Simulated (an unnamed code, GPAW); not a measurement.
# YN with PBE in single-zeta orbitals from a Python script

These are simulated results from GPAW 26.7.0, not measurements. The cell began as a database structure and was relaxed with r2SCAN in plane waves (unnamed code). All runs are without spin polarisation.

The symmetry is P6_3/mmc (No. 194, hexagonal); conventional cell a = 4.019 Å, c = 4.904 Å, 17.15 Å³ an atom. Y has 5 N at 2.32–2.45 Å; N has 5 Y at 2.32–2.45 Å.

The basis is minimal: single zeta, one radial function for each shell that the log's basis lists. It describes the filled bands fairly and the empty ones poorly.

The script, run.py:

```python
import json
from ase import Atoms
from gpaw import GPAW, PW, FermiDirac

atoms = Atoms(['Y', 'Y', 'N', 'N'],
              cell=[[4.019002, -0.0, 0.0], [-2.009501, 3.480558, -0.0], [0.0, 0.0, 4.903991]],
              scaled_positions=[[0.333333, 0.666667, 0.75], [0.666667, 0.333333, 0.25], [0.333333, 0.666667, 0.25], [0.666667, 0.333333, 0.75]],
              pbc=True)
calc = GPAW(mode='lcao', basis='sz(dzp)', h=0.2, xc='PBE', kpts={'size': (6, 6, 4), 'gamma': True},
            occupations=FermiDirac(0.02), maxiter=100, legacy_gpaw=True, txt='gpaw.txt')
atoms.calc = calc
res = {'energy': atoms.get_potential_energy(force_consistent=True)}
res['electrons'] = calc.get_number_of_electrons()
res['k'] = calc.get_ibz_k_points().tolist()
res['levels'] = [calc.get_eigenvalues(kpt=i).tolist() for i in range(len(res['k']))]
points = [[0.0, 0.0, 0.0], [0.5, 0.0, 0.0], [0.333333, 0.333333, 0.0], [0.0, 0.0, 0.5], [0.5, 0.0, 0.5], [0.333333, 0.333333, 0.5]]
bands = calc.fixed_density(kpts=points, symmetry='off', txt='bands.txt')
res['points'] = [bands.get_eigenvalues(kpt=i).tolist() for i in range(len(points))]
json.dump(res, open('results.json', 'w'))
print('free energy (eV):', round(res['energy'], 5))
```

Command: `python run.py`.

The log gpaw.txt, trimmed of paths, versions and times, then the last line on the terminal. An iter line gives the energy in eV and the logarithms of the changes of orbitals (plane waves alone) and density (c: converged):

```
___ ___ ___ _ _ _
 |   |   |_  | | | |

 | | | | | . | | | |

 |__ |  _|___|_____|  26.7.0
 |___|_|

Input parameters:
  basis: sz(dzp)
  h: 0.2
  kpts: {gamma: True,
         size: (6, 6, 4)}
  maxiter: 100
  mode: lcao
  occupations: {fixmagmom: False,
                name: fermi-dirac,
                width: 0.02}
  xc: PBE

System changes: positions, numbers, cell, pbc, initial_charges, initial_magmoms

Initialize ...

species:
  Y:
    name:    Yttrium
    Z:       39.0
    valence: 11
    core:    28
    charge:  0.0  # [|e|]
    compensation charges:
      type: gauss
      rc: 0.40  # [Å]
      lmax: 2
    cutoffs:
      filter: 2.39  # [Å]
      core: 1.70  # [Å]
    projectors
    | kind |    occ | energy [eV] | rcut [Å] |

    |------|--------|-------------|----------|

    |   4s |  2.000 |     -47.973 |    1.328 |

    |   5s |  2.000 |      -4.101 |    1.328 |

    |   4p |  6.000 |     -27.921 |    1.318 |

    |   5p |  0.000 |      -1.441 |    1.318 |

    |   4d |  1.000 |      -2.517 |    1.286 |

    |    d |        |      24.695 |    1.286 |

    LCAO basis set for Y:
      Name: sz(dzp)
      Number of radial functions: 5
      Number of spherical harmonics: 13
        l=0, rc=4.0469 Bohr: 4s-sz confined orbital
        l=0, rc=10.5938 Bohr: 5s-sz confined orbital
        l=1, rc=4.7344 Bohr: 4p-sz confined orbital
        l=1, rc=13.8750 Bohr: 5p-sz confined orbital
        l=2, rc=8.9531 Bohr: 4d-sz confined orbital
      Number of RI-basis functions 0

  N:
    name:    Nitrogen
    Z:       7.0
    valence: 5
    core:    2
    charge:  0.0  # [|e|]
    compensation charges:
      type: gauss
      rc: 0.18  # [Å]
      lmax: 2
    cutoffs:
      filter: 1.11  # [Å]
      core: 0.96  # [Å]
    projectors
    | kind |    occ | energy [eV] | rcut [Å] |

    |------|--------|-------------|----------|

    |   2s |  2.000 |     -18.583 |    0.603 |

    |   2p |  3.000 |      -7.089 |    0.529 |

    |    s |        |       8.629 |    0.603 |

    |    p |        |      20.123 |    0.529 |

    |    d |        |       0.000 |    0.577 |

    LCAO basis set for N:
      Name: sz(dzp)
      Number of radial functions: 2
      Number of spherical harmonics: 4
        l=0, rc=4.8594 Bohr: 2s-sz confined orbital
        l=1, rc=6.0625 Bohr: 2p-sz confined orbital
      Number of RI-basis functions 0

Reference energy: -187146.210874  # eV

Spin-paired calculation

Convergence criteria:
 Maximum [total energy] change in last 3 cyles: 0.0005 eV / valence electron
 Maximum integral of absolute [dens]ity change: 0.0001 electrons / valence electron
 Maximum integral of absolute [eigenst]ate change: 4e-08 eV^2 / valence electron
 Maximum number of scf [iter]ations: 100
 (Square brackets indicate name in SCF output, whereas a 'c' in
 the SCF output indicates the quantity has converged.)

Symmetries present (total): 2

  ( 1  0  0)  (-1  0  0)
  ( 0  1  0)  ( 0 -1  0)
  ( 0  0  1)  ( 0  0 -1)

144 k-points: 6 x 6 x 4 Monkhorst-Pack grid + [1/12,1/12,1/8]
76 k-points in the irreducible part of the Brillouin zone
       k-points in crystal coordinates                weights
   0:     0.00000000    0.00000000    0.00000000          1/144
   1:     0.00000000    0.00000000    0.25000000          2/144
   2:     0.00000000    0.00000000    0.50000000          1/144
   3:     0.00000000    0.16666667   -0.25000000          2/144
   4:     0.00000000    0.16666667    0.00000000          2/144
   5:     0.00000000    0.16666667    0.25000000          2/144
   6:     0.00000000    0.16666667    0.50000000          2/144
   7:     0.00000000    0.33333333   -0.25000000          2/144
   8:     0.00000000    0.33333333    0.00000000          2/144
   9:     0.00000000    0.33333333    0.25000000          2/144
          ...
  75:     0.50000000    0.50000000    0.50000000          1/144

Wave functions: LCAO
  Diagonalizer: Serial LAPACK
  Atomic Correction: dense with blas
  Data-type: complex

Occupation numbers: Fermi-Dirac:
  width: 0.0200  # eV

Eigensolver
   LCAO using direct dense diagonalizer

Densities:
  Coarse grid: 16*16*24 grid
  Fine grid: 32*32*48 grid
  Total Charge: 0.000000

Density mixing:
  Method: separate
  Backend: msr1
  Linear mixing parameter: 0.05
  old densities: 10
  Width of damping distribution: 1.1
  Damping of long wavelength oscillations: 20

Hamiltonian:
  XC and Coulomb potentials evaluated on a 32*32*48 grid
  Using the PBE Exchange-Correlation functional
  Interpolation: tri-quintic (5. degree polynomial)
  Poisson solver: FastPoissonSolver using
    Stencil: 8*3+1=25 point O(h^6) finite-difference Laplacian
    FFT axes: [np.int64(0), np.int64(1), np.int64(2)]
    FST axes: []

XC parameters: PBE with 2 nearest neighbor stencil

Total number of cores used: 1

Number of atoms: 4
Number of atomic orbitals: 34
Number of bands in calculation: 24
Number of valence electrons: 32
Bands to converge: occupied
Positions:
   0 Y     -0.000002    2.320373    3.677993    ( 0.0000,  0.0000,  0.0000)
   1 Y      2.009503    1.160185    1.225998    ( 0.0000,  0.0000,  0.0000)
   2 N     -0.000002    2.320373    1.225998    ( 0.0000,  0.0000,  0.0000)
   3 N      2.009503    1.160185    3.677993    ( 0.0000,  0.0000,  0.0000)

Unit cell:
           periodic     x           y           z      points  spacing
  1. axis:    yes    4.019002   -0.000000    0.000000    16     0.2175
  2. axis:    yes   -2.009501    3.480558   -0.000000    16     0.2175
  3. axis:    yes    0.000000    0.000000    4.903991    24     0.2043

  Lengths:   4.019002   4.019002   4.903991
  Angles:   90.000000  90.000000 119.999999

Effective grid spacing dv^(1/3) = 0.2235

iter:   1   -34.088508        c
iter:   2   -32.777686        c -0.86
iter:   3   -30.135449        c -0.93
iter:   4   -30.109654        c -1.51
iter:   5   -30.106435        c -1.63
iter:   6   -30.105085c       c -2.55
iter:   7   -30.105060c       c -3.28
iter:   8   -30.105044c       c -3.51
iter:   9   -30.105044c       c -4.77c

Converged after 9 iterations.

Energy contributions relative to reference atoms: (reference = -187146.210874)

Kinetic:        +30.619987
Potential:      -31.232181
External:        +0.000000
XC:             -31.200635
Entropy (-ST):   -0.000000
Local:           +1.707785
SIC:             +0.000000
--------------------------
Free energy:    -30.105044
Extrapolated:   -30.105044

Showing only first 2 kpts
 Kpt  Band  Eigenvalues  Occupancy
  0    14      5.47162    2.00000
  0    15      6.99731    1.99999
  0    16      9.37258    0.00000
  0    17      9.85928    0.00000

  1    14      4.80468    2.00000
  1    15      5.50587    2.00000
  1    16      9.87068    0.00000
  1    17     10.71317    0.00000

Fermi level: 7.23552

Gap: 0.490 eV
Transition (v -> c):
  (s=0, k=0, n=15, [0.00, 0.00, 0.00]) -> (s=0, k=55, n=16, [0.33, 0.33, 0.00])
Direct/indirect transitions are different
Direct gap: 0.874 eV
Transition at: (s=0, k=55, n=15, [0.33, 0.33, 0.00])

free energy (eV): -30.10504
```

The gap in the log is over the mesh alone; results.json adds the listed points. PBE in single-zeta orbitals gives a gap of 0.49 eV. On the same cell, plane-wave PBE (unnamed code, 12×12×6 k points and the special points) gives a gap of 0.72 eV and r2SCAN a gap of 1.11 eV; on shared hosts these took about 5.4 and 14 core-seconds on the 4-atom cell. Semilocal gaps usually lie below measured ones.
